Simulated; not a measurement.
The system is NaBi.

```
Bi Na
1.0
     3.40520    0.00000    0.00000
     0.00000    3.40520    0.00000
     0.00000    0.00000    4.86714
Bi Na
1 1
Direct
  0.00000 0.00000 0.00000
  0.50000 0.50000 0.50000
```

The cell is a database's computed one.

```yaml
Program: an electronic-structure code
Task: relaxation of cell and atoms
Functional: revPBE
Potentials_or_basis: all-electron LAPW, scalar-relativistic
Basis_error_allowed: 0.001 eV/atom
k_mesh: 8 × 8 × 6
Occupations: fermi-dirac, width 0.05 eV
Spin: no spin polarisation
```

At the start: volume 28.22 Å³/atom.

Question: Where does the relaxation end?

Answer: Over 5 steps the energy falls by 9.9 meV/atom and the volume is 29.99 Å³/atom (+6.3 %); space group P4/mmm (No. 123, to 0.05 Å).

Step by step:
| step | energy change (eV) | largest force (eV/Å) | volume (Å³) |
| --- | --- | --- | --- |
| 1 | 0.0000 | 0.0000 | 56.44 |
| 2 | -0.0184 | 0.0000 | 59.06 |
| 3 | -0.0197 | 0.0000 | 59.85 |
| 4 | -0.0197 | 0.0000 | 59.98 |
| 5 | -0.0197 | 0.0000 | 59.98 |

Final structure:
```
Bi Na
1.0
     3.47404    0.00000    0.00000
     0.00000    3.47404    0.00000
     0.00000    0.00000    4.96950
Bi Na
1 1
Direct
  0.00000 0.00000 0.00000
  0.50000 0.50000 0.50000
```

The revPBE cell relaxation behind this (2 atoms in its input) took 88 s of wall time on one thread of Intel Xeon at 2.5 GHz (Skylake/Cascade Lake), with a peak memory of 0.4 GiB. The command was `dft run input.yaml --threads 1 --pin off --max-ram 3072MiB --backend cpu --events-out ev --progress --plain --runs-dir out`. The host was shared, and the program was a development build.
